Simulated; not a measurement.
**Al2O3: energy along a strain**

Al2O3, Cmc2_1, a = 9.669 Å, b = 5.511 Å, c = 4.930 Å. This isn't the usual stable structure of the compound. The program: r2SCAN, PAW, 500 eV, Γ-centred 6×6×6 mesh on 10 atoms, Gaussian smearing 0.05 eV; no spin polarisation. Cell vectors (Å): 4.834 -2.755 0.000; 4.834 2.755 0.000; 0.000 0.000 4.930. The cell is strained by x per cent times the pattern (1 1 0 0 0 0) in the order xx yy zz yz xz xy (engineering shears), with fractional coordinates held. y is the free energy over the start, V0 = 13.134 Å³/atom. Points with a strain past 8.5 % were computed too (3) and aren't used here.

```
x (%) y (meV/atom)
-7.50             ?
-5.00        102.76
-2.50         24.01
 0.00          0.00
 2.50         21.04
 5.00         78.93
 7.50        166.67
```

Fit y = c2 x² + c3 x³ to the other rows, get the stiffness along the pattern, and predict the missing energy.

Least squares on the rows shown. y = 3.6442 x² − 0.091503 x³. The clamped-ion stiffness p·C·p = 2 × 36.44 eV × 160.2 / 13.134 Å³ = 889 GPa. At x = -7.50 the fit asked for gives 243.59 meV/atom. The run gave 247.67 meV/atom, so the fit is 4.08 meV/atom too low, 1.6 % of the span of the series, against an rms of 0.40 meV/atom on the fitted rows. The row lies outside the fitted range. With a term in x⁴ added, a fit to the same known rows predicts 247.12 meV/atom, so most of the miss is curvature that the known rows already hold.

Cost: 10 runs of about 7.9 core-minutes in all, on Arm Neoverse V1 (shared hosts).